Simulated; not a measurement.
# Fm-3m: 4 crystals compared

All 4 crystals share space group Fm-3m (No. 225) and the same kinds of sites, 2 atoms in the primitive cell. They are database entries and needn't be the stable phases. The set is a selection: crystals with an unstable lattice, a very soft shear in a metal or doubtful stress slopes were left out. Cells are relaxed by PAW under the functional.

Quantity: elastic moduli (Hill averages, relaxed ions; θ_D from sound speeds over directions). Level: PBEsol, all-electron LAPW, scalar-relativistic.

```csv
crystal,cell (conventional),k mesh,smearing (eV)
LaSb,a = 6.453 Å,12×12×12,0.05
LaTe,a = 6.392 Å,12×12×12,0.05
LaBi,a = 6.557 Å,12×12×12,0.08
LiH,a = 3.981 Å,10×10×10,none
```

Task: Rank them by C11, lowest first.
A. LaSb
B. LaBi
C. LaTe
D. LiH

Result: D (90.1 GPa), B (132 GPa), A (143 GPa), C (160 GPa).

All values:

| crystal | B (GPa) | G (GPa) | C11 (GPa) | C44 (GPa) | ν | θ_D (K) |
| --- | --- | --- | --- | --- | --- | --- |
| LaSb | 57.2 | 31.1 | 143 | 18.2 | 0.270 | 216 |
| LaTe | 61.7 | 24.1 | 160 | 8.7 | 0.327 | 171 |
| LaBi | 52.7 | 28.1 | 132 | 16.0 | 0.274 | 179 |
| LiH | 36.9 | 44.8 | 90.1 | 48.4 | 0.068 | 1192 |

Limits of these numbers: responses of metals move with mesh and smearing (LaSb, LaTe, LaBi); the softest shear constant rests on one k mesh, and a soft shear can herald a distortion on cooling (LaSb, LaTe, LaBi); no spin-orbit coupling on heavy atoms (LaBi).

Run times: 4 timed runs behind this (PBEsol elastic-constant; inputs of 2 atoms) took 13 s to 9.8 min of wall time each, on one thread of various Arm Neoverse and Intel Xeon processors. Launch command of the longest: `dft run input.yaml --threads 1 --pin off --max-ram 2048MiB --backend cpu --events-out ev --progress --plain --runs-dir out`. The hosts were shared, and the program was a development build.
